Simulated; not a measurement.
Runs of the program on MnSe. The structure is cubic, space group Fm-3m (No. 225). Conventional cell: a = 5.469 Å, b = 5.469 Å, c = 5.469 Å, α = 90.00°, β = 90.00°, γ = 90.00°. Se (site symmetry m-3m) is surrounded by 6 Mn at 2.73 Å. Mn (site symmetry m-3m) is surrounded by 6 Se at 2.73 Å. The cell is a database's computed one.

```csv
task,level,spin,cell,smearing,points for each segment of the path,gap on the mesh (eV),pressure (GPa),moment (μB),relaxed volume (Å³/atom)
relaxation of cell and atoms,HF,"collinear, ferromagnetic start",relaxed,fermi-dirac 0.05 eV,-,(a),0.0,5.00,23.72
band structure,HSE03,"collinear, ferromagnetic start",as given,fermi-dirac 0.05 eV,4,0.79,1.4,5.00,-
relaxation of cell and atoms,HSE03,"collinear, ferromagnetic start",relaxed,fermi-dirac 0.05 eV,-,(b),0.0,5.00,(c)
single point,B3LYP,"non-collinear, ferromagnetic start",as given,gaussian 0.05 eV,-,1.17,4.5,5.00,-
```

Alike in all rows: potentials or basis built-in PAW; k mesh 4 × 4 × 4; cutoff (eV) 420; the mesh is coarse, so values aren't converged.

Q: Estimate the missing entries.

A: (a) 7.52; (b) 0.90; (c) 20.85.

Caveats: all runs use coarse meshes; the magnetic or orbital state may not be the lowest; a cell with one magnetic atom can't hold antiferromagnetic order, which such compounds often take; the PAW data sets come from PBE, with cores solved anew for the run's functional, which leaves a small shift of forces and pressure; the plane-wave basis is chosen anew once the cell has moved, so the energies of steps on either side of that aren't comparable (some runs); the thresholds are loose for stress (some runs); the volume moved by over 15 % (some runs).

A k mesh can miss the band edges, and the runs leave out spin-orbit coupling on Se.

Wall time of the runs with 2 atoms in the input: HSE03 cell relaxation, 59 s; B3LYP single point, 67 s; HF cell relaxation, 2.3 min; HSE03 band structure, 3.5 min. They ran on 2 threads of Arm Neoverse V1. Launch command: `dft run input.yaml --threads 2 --pin off --max-ram 5632MiB --backend cpu --events-out ev --progress --plain --runs-dir out`. Each time covers all that its run computed. The hosts were shared with other jobs. The program was a development build.
